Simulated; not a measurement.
A crystal relaxed with r2SCAN+rVV10 in a plane-wave code has space group I4mm (No. 107) and a = 4.008 Å, c = 13.133 Å.

```json
{"atom": "Ba", "site": "2a", "x": "0.5000", "y": "0.5000", "z": "0.3647"}
{"atom": "Bi", "site": "2a", "x": "0.0000", "y": "0.0000", "z": "0.1669"}
{"atom": "Cl", "site": "2a", "x": "0.0000", "y": "0.0000", "z": "0.4888"}
{"atom": "Xx", "site": "4b", "x": "0.0000", "y": "0.5000", "z": "0.2398"}
```

The r2SCAN gap is indirect, 2.22 eV (X to M), below the direct gap of 2.84 eV at M. The HSE06 gap is indirect, 2.99 eV (S₀–Γ (0.39 of the way from S₀) to M), below the direct gap of 3.66 eV at M. Meshes: r2SCAN 10×10×10, HSE06 6×6×6.

Question: Which element is Xx?
A. S
B. Te
C. Se
D. O

Answer: D. Xx is O: BaBiO2Cl (I4mm) from a database structure. Ba has 4 O at 2.59 Å and 4 Cl at 3.27 Å; Bi has 4 O at 2.22 Å; Cl has 4 Ba at 3.27 Å; O has 2 Bi at 2.22 Å and 2 Ba at 2.59 Å.

The values are computed, spin-unpolarised, and not measurements.

Spin-orbit coupling is left out; in compounds of Pb, Bi, Tl or Hg it can lower a gap by up to about 1 eV, split its edges or invert the bands.

Where an edge lies off the special points, it is a point of the mesh or the k point where a search put PBE's edge or least direct gap, reused for the other functionals, whose own edges may lie a little apart.

Time and hardware: 7 timed runs behind this (inputs of 5 atoms) took 10 s to 5.2 min of wall time each (median 56 s), on 4 threads of Arm Neoverse V1. Among them: PBE band structure, 12 s; r2SCAN single point, 19 s; r2SCAN+rVV10 relaxation, 89 s; HSE06 single point, 4.7 min. This isn't a like-for-like benchmark. The hosts were shared, and the program was a development build.
